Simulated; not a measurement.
Runs of the program on Ag2S. The structure is cubic, space group Fm-3m (No. 225). The conventional cell has a = 6.248 Å, b = 6.248 Å, c = 6.248 Å, α = 90.00°, β = 90.00°, γ = 90.00°. Ag (site symmetry -43m) is surrounded by 4 S at 2.71 Å. S (site symmetry m-3m) has 8 Ag at 2.71 Å as nearest neighbours. The cell is a database's computed one.

```csv
level,gap on the mesh (eV),pressure (GPa),relaxed volume (Å³/atom)
PBEsol+D3(BJ),none,0.0,18.06
RPBE+D4,none,0.0,19.08
PBEsol+D4,-,0.0,18.33
revPBE+D3(BJ),-,0.0,18.83
revPBE+D4,-,0.0,(b)
RPBE+D3(BJ),none,0.0,(a)
```

Alike in all rows: task relaxation of cell and atoms; potentials or basis built-in PAW; no spin polarisation; cell relaxed; k mesh 7 × 7 × 7; cutoff (eV) 420; smearing fermi-dirac 0.05 eV.

Fill in the values left out.

(a) 16.45; (b) 19.04.

Caveats: the plane-wave basis is chosen anew once the cell has moved, so the energies of steps on either side of that aren't comparable; the PAW data sets come from PBE, with cores solved anew for the run's functional, which leaves a small shift of forces and pressure; pairwise dispersion overbinds metals, which lowers pressure and volume (some runs); the volume moved by over 15 % (some runs).

A k mesh can miss the band edges, and the runs leave out spin-orbit coupling on Ag.

A gap of «none» marks a metal or a gap under the smearing width.

Wall times with 3 atoms in the input: PBEsol+D4 cell relaxation, 2.4 s; revPBE+D3(BJ) cell relaxation, 2.4 s; revPBE+D4 cell relaxation, 2.4 s; PBEsol+D3(BJ) cell relaxation, 2.5 s; RPBE+D4 cell relaxation, 2.5 s; RPBE+D3(BJ) cell relaxation, 2.9 s. They ran on 2 threads of AMD EPYC 9R14 (Zen 4). Each time covers all that its run computed. The hosts were shared, so the times are rough. The program was a development build.
